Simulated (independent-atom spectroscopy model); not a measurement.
## Photoelectron survey of CaIn₂P₂

Material: CaIn₂P₂, density 4.517 g/cm³ (from a cell in the Crystallography Open Database). Simulated without chemical shifts from Dirac-Slater cross sections, dipole angular factors and TPP-2M paths; analyser transmission is flat. The TPP-2M gap parameter is set to 0, which shortens the paths if the solid is an insulator. The tabulated P 2p energy lies about 5 eV above that of elemental phosphorus, near the values of phosphates. Listed are full shells bound by more than 14 eV, with kinetic energy above 150 eV and area above 1 % of the strongest (a doublet is listed only if both partners pass the cuts on binding and kinetic energy, and then whole if its stronger partner passes 1 %); Auger lines and the 2s levels of N, O and F are left out, and shallow levels are bands in real solids.

Conditions: photon energy 1253.6 eV, 54.7° between source and analyser.

```csv
binding energy (eV),assignment,relative intensity
16.2,P 3s,1.0
16.9,In 4d5/2,13.6
17.7,In 4d3/2,9.5
25.4,Ca 3p,2.6
44.3,Ca 3s,1.6
73.5,In 4p,21.1
122.9,In 4s,6.1
135.3,P 2p3/2,8.2
136.2,P 2p1/2,4.2
189.3,P 2s,10.0
346.2,Ca 2p3/2,14.0
349.7,Ca 2p1/2,7.1
438.4,Ca 2s,8.7
443.9,In 3d5/2,100.0
451.4,In 3d3/2,68.4
665.3,In 3p3/2,44.9
703.2,In 3p1/2,20.6
827.2,In 3s,12.4
```

Question: How do the shares of the listed intensity compare with the atomic fractions?

Answer: In: 83.8 % of the intensity, 40.0 % of the atoms; Ca: 9.6 % of the intensity, 20.0 % of the atoms; P: 6.6 % of the intensity, 40.0 % of the atoms. Subshell cross sections and mean free paths differ from peak to peak.
